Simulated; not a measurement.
**SiC (Moissanite): the effect of functional**

Crystal: SiC (Moissanite).

```
CELL_PARAMETERS angstrom
3.07600 0.00000 0.00000
-1.53800 2.66389 0.00000
0.00000 0.00000 5.04800
ATOMIC_POSITIONS crystal
Si 0.66667 0.33333 0.50000
Si 0.33333 0.66667 0.00000
C 0.66667 0.33333 0.88500
C 0.33333 0.66667 0.38500
```

Alike in all runs:

* Program: an electronic-structure code
* Task: band structure
* Potentials or basis: all-electron LAPW, scalar-relativistic
* Basis error allowed: 0.002 eV/atom
* k mesh: 10 × 10 × 5
* Occupations: fermi-dirac, width 0.05 eV
* Spin: no spin polarisation

| functional | cutoff | gap on the mesh (eV) | pressure (GPa) | largest force (eV/Å) |
| --- | --- | --- | --- | --- |
| PBEsol | 325 eV (chosen from the basis error) | 2.33 | 0.2 | 0.75 |
| LDA | 327 eV (chosen from the basis error) | ? | ? | ? |
| r2SCAN | 325 eV (chosen from the basis error) | 2.86 | 0.2 | 0.77 |

Question: What does the run with functional LDA give?

Answer: gap on the mesh 2.37 eV; pressure -4.0 GPa; largest force 0.73 eV/Å.

Caveats: the mesh misses the band edges, which the band path finds closer together.

Wall time of the runs with 4 atoms in the input: LDA band structure, 9.4 s; PBEsol band structure, 9.7 s; r2SCAN band structure, 12 s. They ran on 2 threads of AMD EPYC 7R13 (Zen 3). Each time covers all that its run computed. The hosts were shared with other jobs. The program was a development build.
